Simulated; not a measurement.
# A crystal of composition CClF3 at more than one level of theory

Plane-wave PAW calculations, scalar-relativistic unless spin-orbit coupling is named; Γ-centred meshes, relaxations with the symmetry kept. Pressure is positive in compression. No spin polarisation at the first level.

Cutoff 420 eV; k points 4×4×4 on the computed 10-atom cell (Γ-centred); Gaussian smearing, width 0.02 eV; no spin polarisation.

Structure relaxed with PBE+D3(BJ):

```
C Cl F
1.0
     3.73039   -4.91637    0.00000
     3.73039    4.91637    0.00000
     0.00000    0.00000    4.90248
C Cl F
2 2 6
Direct
  0.31022 0.68978 0.99901
  0.68978 0.31022 0.49901
  0.13615 0.86385 0.90627
  0.86385 0.13615 0.40627
  0.32322 0.67678 0.27107
  0.67678 0.32322 0.77107
  0.51819 0.77358 0.89908
  0.48181 0.22642 0.39908
  0.22642 0.48181 0.89908
  0.77358 0.51819 0.39908
```

**Question.** What changes with r2SCAN (relaxed anew)?

**Answer.**
| level | cell | cutoff (eV) | k mesh | primitive cell | V (Å³/atom) | P (GPa; residual where relaxed) | gap on mesh (eV) |
| --- | --- | --- | --- | --- | --- | --- | --- |
| PBE+D3(BJ) | relaxed | 420 | 4×4×4 | a = 6.17 Å, b = 6.17 Å, c = 4.90 Å, α = 90.00°, β = 90.00°, γ = 105.62° | 18.0 | 0.01 | 6.48 |
| r2SCAN | relaxed | 500 | 4×4×4 | a = 6.12 Å, b = 6.12 Å, c = 4.74 Å, α = 90.00°, β = 90.00°, γ = 106.22° | 17.0 | 0.01 | 7.18 |

Cost: 2 runs of about 3.6 core-minutes in all, on Intel Xeon Platinum 8488C (Sapphire Rapids) (shared hosts).